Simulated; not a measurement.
# MgTe (P6_3mc): settings compared

The runs below take MgTe through relaxation of cell and atoms, single point, with BLYP+D3(BJ), BLYP+D4, PBE.

Program: an electronic-structure code. These are calculated values, not measurements. Logs are shortened: lines on timing, memory, paths and dates and some standing lists are left out, and cuts for length are marked.

### Step 1. The crystal as given

It takes space group P6_3mc (No. 186, hexagonal). Conventional cell: a = 4.520 Å, b = 4.520 Å, c = 7.330 Å, α = 90.00°, β = 90.00°, γ = 120.00°. Te (site symmetry 3m) has 4 Mg at 2.74 to 2.82 Å as nearest neighbours. Mg (site symmetry 3m) has 4 Te at 2.74 to 2.82 Å as nearest neighbours.

### Step 2. Relaxation of cell and atoms, BLYP+D3(BJ)

The input, input.yaml:

```yaml
crystal:
  lattice:
    - [4.52, 0.0, 0.0]
    - [-2.26, 3.9144348251, 0.0]
    - [0.0, 0.0, 7.33]
  atoms:
    - { symbol: Te, position: [0.6666666667, 0.3333333333, 0.885] }
    - { symbol: Te, position: [0.3333333333, 0.6666666667, 0.385] }
    - { symbol: Mg, position: [0.6666666667, 0.3333333333, 0.5] }
    - { symbol: Mg, position: [0.3333333333, 0.6666666667, 0.0] }
hamiltonian:
  xc: blyp
  pseudopotentials: { kind: paw }
  dispersion: d3bj
kpoints:
  mp_grid: { grid: [7, 7, 4] }
scf:
  occupations: { method: fermi_dirac, width: 0.05 }
output:
  forces: true
  stress: true
  eigenvalues: true
relax:
  f_tol: 0.01
  max_steps: 40
  cell: { stress_tol: 0.05 }
```

Potentials or basis: built-in PAW.

On the command line:

```console
$ dft run input.yaml --threads 2 --pin off --max-ram 5632MiB --backend cpu --events-out ev --progress --plain --runs-dir out
```

Standard output:

```text
Warning: RAYON_NUM_THREADS=2 ignored (pool sized by the plan → 2); use --threads N
Engine: dft, aarch64-unknown-linux-gnu
Pseudopotentials: kind: paw
Pseudopotential: Te, paw, valence charge 16, recommended cutoff 420 eV (normal), Te.paw
Pseudopotential: Mg, paw, valence charge 10, recommended cutoff 420 eV (normal), Mg.paw
Functional definition: BLYP
  parameter beta = 0.0042
  parameter a = 0.04918
  parameter b = 0.132
  parameter c = 0.2533
  parameter d = 0.349
  exchange = b88_x(beta = beta)
  correlation = lyp_c(a = a, b = b, c = c, d = d)
Crystal: 4 atoms, lattice volume = 129.691 Å³
Basis set: ecut = 420 eV, 2539 PW (Γ), exchange–correlation on 64×64×100 points (8 copies of the dense FFT grid, shifted against one another)
Bands: 32, of which v1, the nominal top of the filled ones, is band 26 counted from 1 (25 counted from 0)
Symmetry: 12 space group operations
Space group: P63mc (ITA 186), of the structure as read, at distance tolerance 5.1e-5 Å
k-points: 24 of 196 (time reversal used)
Non-local potential: Te, projectors of the file, l = 0: 2, l = 1: 2, l = 2: 2, l = 3: 2
Non-local potential: Mg, projectors of the file, l = 0: 3, l = 1: 2, l = 2: 1
PAW form: soft (Blöchl's): semilocal exchange-correlation on the pseudo side does not see the compensation charge
PAW frozen core: Te, regenerated for the run's functional, and the local potential with it (the file was generated under x = pbe(κ = 0.804, μ = 0.2195149727645171), c = pbe(β = 0.06672455060314922))
PAW frozen core: Mg, regenerated for the run's functional, and the local potential with it (the file was generated under x = pbe(κ = 0.804, μ = 0.2195149727645171), c = pbe(β = 0.06672455060314922))
PAW one-centre angular grid: Te, 590 points (default); XC on 64 Gauss nodes
PAW one-centre angular grid: Mg, 110 points (default); XC on 64 Gauss nodes
Initial density: superposition of atomic densities (neutral atoms: chi_scale 0, normalization atom), corrected by the library's trained network
Initial wavefunctions: pseudopotential atomic-orbital guess
Functional: x = b88, c = lyp
SCF iter   1: F=—  HF=-17854.927501 eV  |F-HF|=—  |Δ(HF+E_count)|=         —  Δρ=3.25e-3  dr2=1.77e-2  ethr=1.77e-3  ⟨swp⟩=7.7  Hψ=3573  notcnv=0
preconditioner: auto → Resta (q_TF=auto, 2.343 Å⁻¹)  ε∞=3.2  [insulator: Δε(μ)=2.686 eV  Ē_g=8.855 eV  σ=0.050 eV  W_gap=1.00  n_scr=22 (ndim 8)  ℏωp=13.0 eV  f_vac=0.097  D(μ)=0.00/eV (n_scr^D=0)  ε∞_Penn≈3.2]
SCF iter   2: F=—  HF=-17854.920832 eV  |F-HF|=—  |Δ(HF+E_count)|=   6.67e-3  Δρ=1.65e-3  dr2=4.08e-3  ethr=3.40e-5  ⟨swp⟩=2.0  Hψ=1334  notcnv=0  defer=7
SCF iter   3: F=—  HF=-17854.919619 eV  |F-HF|=—  |Δ(HF+E_count)|=   1.21e-3  Δρ=3.40e-4  dr2=3.44e-4  ethr=7.84e-6  ⟨swp⟩=2.7  Hψ=1088  notcnv=0  defer=7
SCF iter   4: F=—  HF=-17854.919530 eV  |F-HF|=—  |Δ(HF+E_count)|=   8.90e-5  Δρ=1.41e-4  dr2=3.91e-5  ethr=6.61e-7  ⟨swp⟩=2.3  Hψ=1175  notcnv=0  defer=7
SCF iter   5: F=—  HF=-17854.919558 eV  |F-HF|=—  |Δ(HF+E_count)|=   2.76e-5  Δρ=3.92e-5  dr2=2.58e-6  ethr=7.52e-8  ⟨swp⟩=2.0  Hψ=1215  notcnv=0  defer=7
SCF iter   6: F=-17854.919558 eV  HF=-17854.919558 eV  |F-HF|=4.86e-8  |Δ(HF+E_count)|=   3.17e-7  Δρ=7.21e-6  dr2=5.74e-8  ethr=1.92e-10  ⟨swp⟩=8.8  Hψ=4552  notcnv=0
SCF 1 converged in 6 iterations: F = -17854.919558 eV  dr2 = 5.74e-8
relax step   1: F+E_penalty+E_count = -17854.91955774 eV  Δ(F+E_penalty+E_count) = +0.000e0 eV  max|allowed force component| = 2.431e-1 eV/Å  Δτ_max = 0.0000 Å  P = -0.414 GPa  Ω = 129.691 Å³  (6 SCF iters, dr2 threshold 1.00e-7 eV, accepted)
Crystal: 4 atoms, lattice volume = 127.099 Å³
Initial density: handed on by an earlier stage of this run
[... 21 lines left out ...]
Crystal: 4 atoms, lattice volume = 128.176 Å³
iter 1 solved again at ethr=1.18e-7 eV; its pass at ethr=3.10e-3 eV (dr2=6.14e-5 eV) is discarded
SCF iter   1: F=—  HF=-17854.937446 eV  |F-HF|=—  |Δ(HF+E_count)|=         —  Δρ=2.81e-4  dr2=5.72e-5  ethr=1.18e-7  ⟨swp⟩=3.1  Hψ=4285  notcnv=0
preconditioner: auto → Resta (q_TF=auto, 2.347 Å⁻¹)  ε∞=3.2  [insulator: Δε(μ)=2.797 eV  Ē_g=8.862 eV  σ=0.050 eV  W_gap=1.00  n_scr=22 (ndim 8)  ℏωp=13.1 eV  f_vac=0.104  D(μ)=0.00/eV (n_scr^D=0)  ε∞_Penn≈3.2]
SCF iter   2: F=—  HF=-17854.937421 eV  |F-HF|=—  |Δ(HF+E_count)|=   2.53e-5  Δρ=1.51e-4  dr2=1.88e-5  ethr=1.10e-7  ⟨swp⟩=1.0  Hψ=768  notcnv=0
SCF iter   3: F=—  HF=-17854.937425 eV  |F-HF|=—  |Δ(HF+E_count)|=   3.85e-6  Δρ=1.70e-5  dr2=5.16e-7  ethr=3.62e-8  ⟨swp⟩=2.0  Hψ=1307  notcnv=0
SCF iter   4: F=—  HF=-17854.937425 eV  |F-HF|=—  |Δ(HF+E_count)|=   2.63e-7  Δρ=5.40e-6  dr2=5.71e-8  ethr=9.93e-10  ⟨swp⟩=3.0  Hψ=1350  notcnv=0
SCF iter   5: F=-17854.937425 eV  HF=-17854.937425 eV  |F-HF|=1.87e-9  |Δ(HF+E_count)|=   3.06e-8  Δρ=1.29e-6  dr2=1.57e-9  ethr=8.71e-11  ⟨swp⟩=5.8  Hψ=3142  notcnv=0
SCF 4 converged in 5 iterations: F = -17854.937425 eV  dr2 = 1.57e-9
relax step   4: F+E_penalty+E_count = -17854.93742507 eV  Δ(F+E_penalty+E_count) = -2.079e-4 eV  max|allowed force component| = 4.995e-4 eV/Å  Δτ_max = 0.0045 Å  P = -0.003 GPa  Ω = 128.176 Å³  energy of the carried Pulay correction = +1.406e-4 eV  (5 SCF iters, dr2 threshold 4.53e-8 eV, accepted)
Initial wavefunctions: pseudopotential atomic-orbital guess (no wavefunctions were taken with the density)
iter 1 solved again at ethr=2.94e-7 eV; its pass at ethr=3.10e-3 eV (dr2=1.53e-4 eV) is discarded
SCF iter   1: F=—  HF=-17854.937209 eV  |F-HF|=—  |Δ(HF+E_count)|=         —  Δρ=2.29e-5  dr2=3.08e-8  ethr=2.94e-7  ⟨swp⟩=3.0  Hψ=5597  notcnv=0
eigensolver tolerance schedule: the retry pair's looser diagonalisation over-reported the residual by 4956.66 of it (diagonalisation noise at 0.89 of the residual, at the tolerance the schedule requests for it); recorded, not acted on — ethr = c·dr2/N_el stays at c = 1.0e-1
SCF iter   2: F=—  HF=-17854.937264 eV  |F-HF|=—  |Δ(HF+E_count)|=   5.54e-5  Δρ=1.14e-5  dr2=9.77e-9  ethr=5.93e-11  ⟨swp⟩=3.6  Hψ=1847  notcnv=0
SCF iter   3: F=—  HF=-17854.937283 eV  |F-HF|=—  |Δ(HF+E_count)|=   1.88e-5  Δρ=3.24e-6  dr2=8.04e-10  ethr=1.88e-11  ⟨swp⟩=2.0  Hψ=960  notcnv=0
SCF iter   4: F=—  HF=-17854.937285 eV  |F-HF|=—  |Δ(HF+E_count)|=   1.60e-6  Δρ=2.35e-7  dr2=7.58e-11  ethr=1.55e-12  ⟨swp⟩=2.0  Hψ=1346  notcnv=0
SCF iter   5: F=-17854.937285 eV  HF=-17854.937285 eV  |F-HF|=2.91e-11  |Δ(HF+E_count)|=  7.75e-10  Δρ=6.95e-8  dr2=9.54e-12  ethr=1.00e-12  ⟨swp⟩=6.6  Hψ=2943  notcnv=0
SCF 5 converged in 5 iterations: F = -17854.937285 eV  dr2 = 9.54e-12
relax step   5: F+E_penalty+E_count = -17854.93728468 eV  Δ(F+E_penalty+E_count) = +1.404e-4 eV  max|allowed force component| = 5.014e-4 eV/Å  Δτ_max = 0.0000 Å  P = -0.003 GPa  Ω = 128.176 Å³  stress off target by 4.48e-3 GPa  SCF on the basis re-selected at this cell (its energy is not comparable with the rows above)  (5 SCF iters)
basis re-selected at this cell: Δ(F+E_penalty+E_count) = +1.404e-4 eV, ΔP = -0.000 GPa vs the last step (what re-selecting the basis moved, of the pressure what is left beyond the Pulay correction that the steps carried, after the strain that the cell walked since its last selection, with what the two solves' SCF thresholds leave and, on support functions, any second-order correction that the steps lacked; it is no measure of the basis error at this ecutwfc). This SCF's stress stands 4.48e-3 GPa from its target on what of the cell is left free (relax.cell.stress_tol is 5.00e-2 GPa) and its largest allowed force component is 5.01e-4 eV/Å (relax.f_tol is 1.00e-2 eV/Å): within both
SCF converged after 5 iterations
Free energy (F): -17854.937285 eV
Harris-Foulkes:  -17854.937285 eV  (|F-HF|=2.91e-11)
Internal energy: -17854.937285 eV  (E = F + TS)
E sigma→0 (E₀):  -17854.937285 eV
Fermi energy:    6.657968 eV
--- Per-component energies (eV) ---
  E_band       = -1293.780358
  E_kinetic    = 517.654513
  E_local      = -6509.238529  (includes V_loc(G=0)·N_el)
  E_nonlocal   = -439.103272
  E_hartree    = 3115.402251
  E_xc         = -303.569005
  E_vxc        = -278.560989  (∫ρ·V_xc dr)
  E_paw        = -9957.393175  (= ΣΔE_a)
  E_vpaw       = -815.336124  (= ΣTr[D̂ρ^β])
  E_aug_tail   = -0.000453  (compensation charges beyond the density's cutoff)
  E_ewald      = -4275.818590
  E_disp       = -2.820310  (pairwise vdW)
  E_core_change = -0.050713  (= ΣΔE_core)
  E_smearing   = -0.000000  (= −TS)
  E_closure    = -0.000000  (closes the sum)
  Σ components = -17854.937285   (vs F -17854.937285, Δ=0.00e0)
--- Forces (eV/Å), atoms counted from 1 ---
  atom   1  Te    -0.00000000    -0.00000000     0.00049799
  atom   2  Te     0.00000000     0.00000000     0.00049799
  atom   3  Mg     0.00000000     0.00000000    -0.00050474
  atom   4  Mg    -0.00000000    -0.00000000    -0.00050474
  max |Σ_I F_I| component: 1.35e-5 eV/Å
--- Stress (GPa, compression-positive) ---
       -0.001851      -0.000000      -0.000000
       -0.000000      -0.001851       0.000000
       -0.000000       0.000000      -0.004482
  P = ⅓ Tr σ = -0.0027 GPa (-0.027 kbar)
--- Band table (eV; the first three rows and the last of 24) ---
  k-point 0: bands = ["-70.0133", "-70.0133", "-36.9593", "-36.9591", "-36.9585", "-36.9585", "-36.9585", "-36.9585", "-29.7856", "-29.7853", "-29.7841", "-29.7841", "-29.7840", "-29.7840", "-29.7745", "-29.7745", "-29.7740", "-29.7740", "-5.2075", "-4.5596", "1.8502", "4.7260", "4.7260", "5.1896", "5.2165", "5.2165", "8.0133", "8.4346", "10.6804", "10.6804", "11.0125", "11.6749"]
  k-point 1: bands = ["-70.0133", "-70.0133", "-36.9592", "-36.9591", "-36.9585", "-36.9585", "-36.9585", "-36.9585", "-29.7856", "-29.7854", "-29.7841", "-29.7841", "-29.7840", "-29.7840", "-29.7744", "-29.7744", "-29.7741", "-29.7741", "-5.1259", "-4.6709", "2.2056", "4.3970", "4.7915", "4.7915", "5.1376", "5.1376", "8.5921", "8.7032", "10.7139", "10.7139", "10.8100", "11.3795"]
  k-point 2: bands = ["-70.0133", "-70.0133", "-36.9592", "-36.9592", "-36.9585", "-36.9585", "-36.9585", "-36.9585", "-29.7855", "-29.7855", "-29.7840", "-29.7840", "-29.7840", "-29.7840", "-29.7742", "-29.7742", "-29.7742", "-29.7742", "-4.9128", "-4.9128", "3.1519", "3.1519", "4.9579", "4.9579", "4.9579", "4.9579", "8.9460", "8.9460", "10.9401", "10.9401", "10.9401", "10.9401"]
  k-point 23: bands = ["-70.0133", "-70.0133", "-36.9592", "-36.9592", "-36.9586", "-36.9586", "-36.9586", "-36.9586", "-29.7852", "-29.7852", "-29.7841", "-29.7841", "-29.7838", "-29.7838", "-29.7742", "-29.7742", "-29.7740", "-29.7740", "-4.4122", "-4.4122", "2.1662", "2.1662", "3.3522", "3.3522", "4.5240", "4.5240", "9.2575", "9.2575", "10.6312", "10.6312", "11.7841", "11.7841"]
--- Relaxed structure (4 steps of the walk, 4 accepted, 1 SCFs on fresh bases) ---
  F+E_penalty+E_count = -17854.93728468 eV   max|allowed force component| = 5.014e-4 eV/Å   (the final SCF, on the basis selected at the relaxed cell)
  cell:  # Å, volume = 128.1764 Å³
    - [4.489998849987101, 0.0, 5.732629053689767e-34]
    - [-2.2449994249935505, 3.8884530670517443, -3.6708008223206557e-19]
    - [-6.972373500593428e-35, -6.873781587844819e-19, 7.341504195189983]
  atoms:
    - { symbol: Te, position: [0.6666666666666665, 0.33333333333333326, 0.8800575802030546] }
    - { symbol: Te, position: [0.33333333333333326, 0.6666666666666665, 0.3800575802030546] }
    - { symbol: Mg, position: [0.6666666666666665, 0.33333333333333326, 0.5049424197969453] }
    - { symbol: Mg, position: [0.33333333333333326, 0.6666666666666665, 0.00494241979694536] }
```

Wall time 26 s (2 threads of Arm Neoverse V2, shared host); peak memory 0.4 GiB.

Results:

* Free energy: -17854.9373 eV
* Relaxed volume: 32.04 Å³/atom
* Relaxed cell: a = 4.490 Å, b = 4.490 Å, c = 7.342 Å, α = 90.00°, β = 90.00°, γ = 120.00°
* Space group after relaxing (to 0.05 Å): P6_3mc (No. 186)
* Energy gained by relaxing: 4.4 meV/atom
* Ionic steps: 5
* Pressure after relaxing: 0.0 GPa
* Band gap on the k mesh: 2.80 eV, direct

Step by step:
| step | energy change (eV) | largest force (eV/Å) | volume (Å³) |
| --- | --- | --- | --- |
| 1 | 0.0000 | 0.2431 | 129.69 |
| 2 | -0.0069 | 0.2203 | 127.10 |
| 3 | -0.0177 | 0.0269 | 128.28 |
| 4 | -0.0179 | 0.0005 | 128.18 |
| 5 | -0.0177 | 0.0005 | 128.18 |

Final structure:
```
Te Mg
1.0
     4.49000    0.00000    0.00000
    -2.24500    3.88845    0.00000
     0.00000    0.00000    7.34150
Te Mg
2 2
Cartesian
  2.2450 1.2962 6.4609
  0.0000 2.5923 2.7902
  2.2450 1.2962 3.7070
  0.0000 2.5923 0.0363
```

Caveat: odd divisions of the mesh miss points on the zone boundary, where band edges often lie, so the gap on the mesh can be too wide; the plane-wave basis is chosen anew once the cell has moved, so the energies of steps on either side of that aren't comparable; spin-orbit coupling is left out, which moves the levels of the heavy elements; the PAW data sets come from PBE, with cores solved anew for the run's functional, which leaves a small shift of forces and pressure.

(Part 1 of 2 ends here.)
